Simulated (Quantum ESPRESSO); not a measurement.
The system is TiNi.

```
Ni Ti
1.0
     2.98807    0.00000    0.00000
     0.00000    2.98807    0.00000
     0.00000    0.00000    2.98807
Ni Ti
1 1
Direct
  0.00000 0.00000 0.00000
  0.50000 0.50000 0.50000
```

The cell comes from a database or a generator and needn't be the stable form of this composition.

| Item | Value |
| --- | --- |
| Program | Quantum ESPRESSO 7.5 |
| Task | relaxation of cell and atoms |
| Functional | PBEsol |
| Dispersion | D3 |
| Potentials or basis | GBRV 1.5 PBEsol |
| Cutoff | 612 eV |
| Density cutoff | 4898 eV |
| k mesh | 9 × 9 × 9 |
| Occupations | fermi-dirac, width 0.05 eV |
| Spin | collinear spin, ferromagnetic start |
| Starting moments | [1.0, 1.0] μB |

At the start: pressure -7.1 GPa; volume 13.34 Å³/atom.

Question: Where does the relaxation end?

Answer: Over 8 steps the energy falls by 12.0 meV/atom and the volume is 12.78 Å³/atom (-4.2 %); space group Pm-3m (No. 221, to 0.05 Å); moment 0.00 μB per cell.

The path:
```tsv
step	energy change (eV)	largest force (eV/Å)	pressure (GPa)	volume (Å³)
1	0.0000	0.0000	-7.07	26.68
2	-0.0092	0.0000	-5.68	26.44
3	-0.0201	0.0000	-3.06	26.03
4	-0.0239	0.0000	0.43	25.52
5	-0.0239	0.0000	0.39	25.53
6	-0.0239	0.0000	0.36	25.53
7	-0.0239	0.0000	0.28	25.54
8	-0.0240	0.0000	0.22	25.55
```

Final structure:
```cif
data_structure
_symmetry_space_group_name_H-M 'P 1'
_symmetry_Int_Tables_number 1
_cell_length_a 2.9454
_cell_length_b 2.9454
_cell_length_c 2.9454
_cell_angle_alpha 90.000
_cell_angle_beta 90.000
_cell_angle_gamma 90.000
_cell_volume 25.55
loop_
_atom_site_label
_atom_site_type_symbol
_atom_site_fract_x
_atom_site_fract_y
_atom_site_fract_z
_atom_site_occupancy
Ni1 Ni 0.00000 0.00000 0.00000 1
Ti1 Ti 0.50000 0.50000 0.50000 1
```

Caveat: pairwise dispersion overbinds metals, which lowers pressure and volume.

Timing: the PBEsol+D3 cell relaxation behind this (2 atoms in its input) took 7.8 min (wall time) on 2 MPI ranks of Intel Xeon at 2.5 GHz (Skylake/Cascade Lake). The host was shared, so the time is rough.
